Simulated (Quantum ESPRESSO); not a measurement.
# HfB (P1) in Quantum ESPRESSO: convergence with density cutoff

Aim: find how far density cutoff must go before the results for HfB settle, at PBE. This setting moves, with any that are tied to it; all else stays.

Program: Quantum ESPRESSO 7.5. These are calculated values, not measurements. Logs are shortened: lines on timing, memory, paths and dates and some standing lists are left out, and cuts for length are marked.

## 1. The cell of the first run

The typed cell holds 2 atoms: a = 3.267 Å, b = 3.267 Å, c = 3.267 Å, α = 60.00°, β = 60.00°, γ = 60.00°.

The cell isn't the ideal one: atoms moved at random, drawn with an rms of 0.02 Å.

## 2. With density cutoff 240 Ry

Input file pw.in:

```
&CONTROL
  calculation = 'scf'
  prefix = 'pwscf'
  outdir = './tmp'
  pseudo_dir = './pseudo'
  tprnfor = .true.
  tstress = .true.
  disk_io = 'nowf'
/
&SYSTEM
  ibrav = 0
  nat = 2
  ntyp = 2
  ecutwfc = 60
  ecutrho = 240
  nbnd = 13
  occupations = 'smearing'
  smearing = 'mv'
  degauss = 0.00734986
/
&ELECTRONS
  conv_thr = 4d-10
  electron_maxstep = 120
  mixing_beta = 0.5
/
ATOMIC_SPECIES
Hf   178.4900 Hf-sp.oncvpsp.upf
B     10.8100 b_pbe_v1.4.uspp.F.UPF
CELL_PARAMETERS angstrom
   0.0000000000    2.3100000000    2.3100000000
   2.3100000000    0.0000000000    2.3100000000
   2.3100000000    2.3100000000    0.0000000000
ATOMIC_POSITIONS crystal
Hf     0.5022490000    0.5050120000    0.4983940000
B      0.0019290000    0.0033630000   -0.0076420000
K_POINTS automatic
8 8 8 0 0 0
```

Potentials or basis: SSSP 1.3 efficiency PBE.

Launch:

```
$ OMP_NUM_THREADS=1 pw.x -in pw.in > pw.out
```

Wall time 44 s (1 thread of Arm Neoverse V2, shared host); peak memory 0.11 GiB.

Results:

* Free energy: -1622.5970 eV
* Pressure: 31.0 GPa
* Largest force: 0.249 eV/Å
* Band gap on the k mesh: none (metal or under the smearing width)

## 3. With density cutoff 300 Ry

pw.in: that of step 2 with these lines changed.

```diff
@@ -14,3 +14,3 @@
   ecutwfc = 60
-  ecutrho = 240
+  ecutrho = 300
   nbnd = 13
```

Potentials or basis: SSSP 1.3 efficiency PBE.

Launch:

```
$ OMP_NUM_THREADS=1 pw.x -in pw.in > pw.out
```

Run time: 43 s. Hardware: 1 thread of Arm Neoverse V2, shared host; peak memory 0.12 GiB.

Results:

```
Free energy            : -1622.5970 eV
Pressure               : 31.0 GPa
Largest force          : 0.250 eV/Å
Band gap on the k mesh : none (metal or under the smearing width)
```

## 4. With density cutoff 360 Ry

pw.in: that of step 3 with these lines changed.

```diff
@@ -14,3 +14,3 @@
   ecutwfc = 60
-  ecutrho = 300
+  ecutrho = 360
   nbnd = 13
```

Launch:

```
$ OMP_NUM_THREADS=1 pw.x -in pw.in > pw.out
```

Wall time 43 s (1 thread of Arm Neoverse V2, shared host); peak memory 0.12 GiB.

What came out:

- Free energy: -1622.5970 eV
- Pressure: 31.0 GPa
- Largest force: 0.250 eV/Å
- Band gap on the k mesh: none (metal or under the smearing width)

## 5. With density cutoff 420 Ry

pw.in: that of step 4 with these lines changed.

```diff
@@ -14,3 +14,3 @@
   ecutwfc = 60
-  ecutrho = 360
+  ecutrho = 420
   nbnd = 13
```

Launch:

```
$ OMP_NUM_THREADS=1 pw.x -in pw.in > pw.out
```

Run time: 43 s. Hardware: 1 thread of Arm Neoverse V2, shared host; peak memory 0.13 GiB.

Results:

| Quantity | Value |
| --- | --- |
| Free energy | -1622.5970 eV |
| Pressure | 31.0 GPa |
| Largest force | 0.250 eV/Å |
| Band gap on the k mesh | none (metal or under the smearing width) |

## 6. With density cutoff 480 Ry

pw.in: that of step 5 with these lines changed.

```diff
@@ -14,3 +14,3 @@
   ecutwfc = 60
-  ecutrho = 420
+  ecutrho = 480
   nbnd = 13
```

Potentials or basis: SSSP 1.3 efficiency PBE.

Launch:

```
$ OMP_NUM_THREADS=1 pw.x -in pw.in > pw.out
```

It took 43 s on 1 thread of Arm Neoverse V2, shared host; peak memory 0.14 GiB.

Results (log left out):

```
Free energy            : -1622.5970 eV
Pressure               : 31.0 GPa
Largest force          : 0.250 eV/Å
Band gap on the k mesh : none (metal or under the smearing width)
```

## 7. With density cutoff 600 Ry

pw.in: that of step 6 with these lines changed.

```diff
@@ -14,3 +14,3 @@
   ecutwfc = 60
-  ecutrho = 480
+  ecutrho = 600
   nbnd = 13
```

Launch:

```
$ OMP_NUM_THREADS=1 pw.x -in pw.in > pw.out
```

It took 43 s on 1 thread of Arm Neoverse V2, shared host; peak memory 0.16 GiB.

It converged, with:

```yaml
Free_energy: -1622.5970 eV
Pressure: 31.0 GPa
Largest_force: 0.250 eV/Å
Band_gap_on_the_k_mesh: none (metal or under the smearing width)
```

## 8. With density cutoff 720 Ry

pw.in: that of step 7 with these lines changed.

```diff
@@ -14,3 +14,3 @@
   ecutwfc = 60
-  ecutrho = 600
+  ecutrho = 720
   nbnd = 13
```

Launch:

```
$ OMP_NUM_THREADS=1 pw.x -in pw.in > pw.out
```

Wall time 44 s (1 thread of Arm Neoverse V2, shared host); peak memory 0.18 GiB.

Results (log left out):

```
Free energy            : -1622.5970 eV
Pressure               : 31.0 GPa
Largest force          : 0.250 eV/Å
Band gap on the k mesh : none (metal or under the smearing width)
```

## 9. With density cutoff 960 Ry

pw.in: that of step 8 with these lines changed.

```diff
@@ -14,3 +14,3 @@
   ecutwfc = 60
-  ecutrho = 720
+  ecutrho = 960
   nbnd = 13
```

Potentials or basis: SSSP 1.3 efficiency PBE.

Launch:

```
$ OMP_NUM_THREADS=1 pw.x -in pw.in > pw.out
```

pw.out:

```text
This program is part of the open-source Quantum ESPRESSO suite
     for quantum simulation of materials; please cite
[... 6 lines left out ...]
     --------------------
     sticks:   dense  smooth     PW     G-vecs:    dense   smooth      PW
     Sum        2527     637    199                83659    10417    1837

     Using Slab Decomposition

     bravais-lattice index     =            0
     lattice parameter (alat)  =       6.1734  a.u.
     unit-cell volume          =     166.3652 (a.u.)^3
     number of atoms/cell      =            2
     number of atomic types    =            2
     number of electrons       =        15.00
     number of Kohn-Sham states=           13
     kinetic-energy cutoff     =      60.0000  Ry
     charge density cutoff     =     960.0000  Ry
     scf convergence threshold =      4.0E-10
     mixing beta               =       0.5000
     number of iterations used =            8  plain     mixing
     Exchange-correlation=  SLA  PW   PBX  PBC
                           (   1   4   3   4   0   0   0)

     celldm(1)=   6.173420  celldm(2)=   0.000000  celldm(3)=   0.000000
     celldm(4)=   0.000000  celldm(5)=   0.000000  celldm(6)=   0.000000

     crystal axes: (cart. coord. in units of alat)
               a(1) = (   0.000000   0.707107   0.707107 )
               a(2) = (   0.707107   0.000000   0.707107 )
               a(3) = (   0.707107   0.707107   0.000000 )

     reciprocal axes: (cart. coord. in units 2 pi/alat)
               b(1) = ( -0.707107  0.707107  0.707107 )
               b(2) = (  0.707107 -0.707107  0.707107 )
               b(3) = (  0.707107  0.707107 -0.707107 )

     PseudoPot. # 1 for Hf read from file:
     Hf-sp.oncvpsp.upf
     Pseudo is Norm-conserving + core correction, Zval = 12.0
     Generated using ONCVPSP code by D. R. Hamann
     Using radial grid of 1656 points,  8 beta functions with:
                l(1) =   0
                l(2) =   0
                l(3) =   1
                l(4) =   1
                l(5) =   2
                l(6) =   2
                l(7) =   3
                l(8) =   3

     PseudoPot. # 2 for B  read from file:
     b_pbe_v1.4.uspp.F.UPF
     Pseudo is Ultrasoft + core correction, Zval =  3.0
     Generated by new atomic code, or converted to UPF format
     Using radial grid of  781 points,  4 beta functions with:
                l(1) =   0
                l(2) =   0
                l(3) =   1
                l(4) =   1
     Q(r) pseudized with  8 coefficients,  rinner =    1.100   1.100   1.100

     atomic species   valence    mass     pseudopotential
     Hf               12.00   178.49000     Hf( 1.00)
     B                 3.00    10.81000     B ( 1.00)

     No symmetry found

   Cartesian axes

     site n.     atom                  positions (alat units)
         1        Hf     tau(   1) = (   0.7095152   0.7075615   0.7122411  )
         2        B      tau(   2) = (  -0.0030257  -0.0040397   0.0037420  )

     number of k points=   260  Marzari-Vanderbilt smearing, width (Ry)=  0.0073

     Number of k-points >= 100: set verbosity='high' to print them.

     Dense  grid:    83659 G-vectors     FFT dimensions: (  64,  64,  64)

     Smooth grid:    10417 G-vectors     FFT dimensions: (  32,  32,  32)

     Initial potential from superposition of free atoms

     starting charge      14.9979, renormalised to      15.0000
     Starting wfcs are   14 randomized atomic wfcs

     Self-consistent Calculation

     iteration #  1     ecut=    60.00 Ry     beta= 0.50
     Davidson diagonalization with overlap
     ethr =  1.00E-02,  avg # of iterations =  3.4

     total energy              =    -119.20610959 Ry
     estimated scf accuracy    <       0.19340122 Ry

     iteration #  2     ecut=    60.00 Ry     beta= 0.50
     Davidson diagonalization with overlap
     ethr =  1.29E-03,  avg # of iterations =  2.3

     total energy              =    -119.25744620 Ry
     estimated scf accuracy    <       0.00623000 Ry

     iteration #  3     ecut=    60.00 Ry     beta= 0.50
     Davidson diagonalization with overlap
     ethr =  4.15E-05,  avg # of iterations =  3.6

     total energy              =    -119.25861291 Ry
     estimated scf accuracy    <       0.00050546 Ry

     iteration #  4     ecut=    60.00 Ry     beta= 0.50
     Davidson diagonalization with overlap
     ethr =  3.37E-06,  avg # of iterations =  3.6

     total energy              =    -119.25865772 Ry
     estimated scf accuracy    <       0.00011596 Ry

     iteration #  5     ecut=    60.00 Ry     beta= 0.50
     Davidson diagonalization with overlap
     ethr =  7.73E-07,  avg # of iterations =  2.0

     total energy              =    -119.25867985 Ry
     estimated scf accuracy    <       0.00000030 Ry

     iteration #  6     ecut=    60.00 Ry     beta= 0.50
     Davidson diagonalization with overlap
     ethr =  2.02E-09,  avg # of iterations =  4.2

     total energy              =    -119.25868055 Ry
     estimated scf accuracy    <       0.00000005 Ry

     iteration #  7     ecut=    60.00 Ry     beta= 0.50
     Davidson diagonalization with overlap
     ethr =  3.12E-10,  avg # of iterations =  2.3

     total energy              =    -119.25868055 Ry
     estimated scf accuracy    <       0.00000007 Ry

     iteration #  8     ecut=    60.00 Ry     beta= 0.50
     Davidson diagonalization with overlap
     ethr =  3.12E-10,  avg # of iterations =  2.0

     End of self-consistent calculation

     Number of k-points >= 100: set verbosity='high' to print the bands.

     the Fermi energy is    14.9216 ev

!    total energy              =    -119.25868056 Ry
     estimated scf accuracy    <          3.4E-10 Ry
     smearing contrib. (-TS)   =      -0.00011918 Ry
     internal energy E=F+TS    =    -119.25856138 Ry

     The total energy is F=E-TS. E is the sum of the following terms:
     one-electron contribution =     -11.40621684 Ry
     hartree contribution      =      13.20073665 Ry
     xc contribution           =     -31.71959690 Ry
     ewald contribution        =     -89.33348428 Ry

     convergence has been achieved in   8 iterations

     Forces acting on atoms (cartesian axes, Ry/au):

     atom    1 type  1   force =    -0.00734648   -0.00606176   -0.00186930
     atom    2 type  2   force =     0.00734648    0.00606176    0.00186930

     Total force =     0.013727     Total SCF correction =     0.000002

     Computing stress (Cartesian axis) and pressure

          total   stress  (Ry/bohr**3)                   (kbar)     P=      309.67
   0.00210836  -0.00000371  -0.00000114          310.15       -0.55       -0.17
  -0.00000371   0.00210591  -0.00000093           -0.55      309.79       -0.14
  -0.00000114  -0.00000093   0.00210110           -0.17       -0.14      309.08

=------------------------------------------------------------------------------=
   JOB DONE.
=------------------------------------------------------------------------------=
```

Wall time 45 s (1 thread of Arm Neoverse V2, shared host); peak memory 0.27 GiB.

Results:

```
Free energy            : -1622.5970 eV
Pressure               : 31.0 GPa
Largest force          : 0.250 eV/Å
Band gap on the k mesh : none (metal or under the smearing width)
```

## 10. Summary

```csv
density cutoff,"energy less the tightest run, at zero smearing (meV/atom)",SCF cycles,CPU time (s),peak memory (GiB)
240 Ry,0.01,8,44,0.11
300 Ry,0.00,8,43,0.12
360 Ry,0.01,8,43,0.12
420 Ry,0.00,8,43,0.13
480 Ry,0.00,8,43,0.14
600 Ry,0.00,8,43,0.16
720 Ry,0.00,8,44,0.18
960 Ry,0.00,8,45,0.27
```

Against the tightest run, the energy stays within 1 meV/atom from 240 Ry on. The tightest run that finished is the yardstick and may itself not be fully converged.
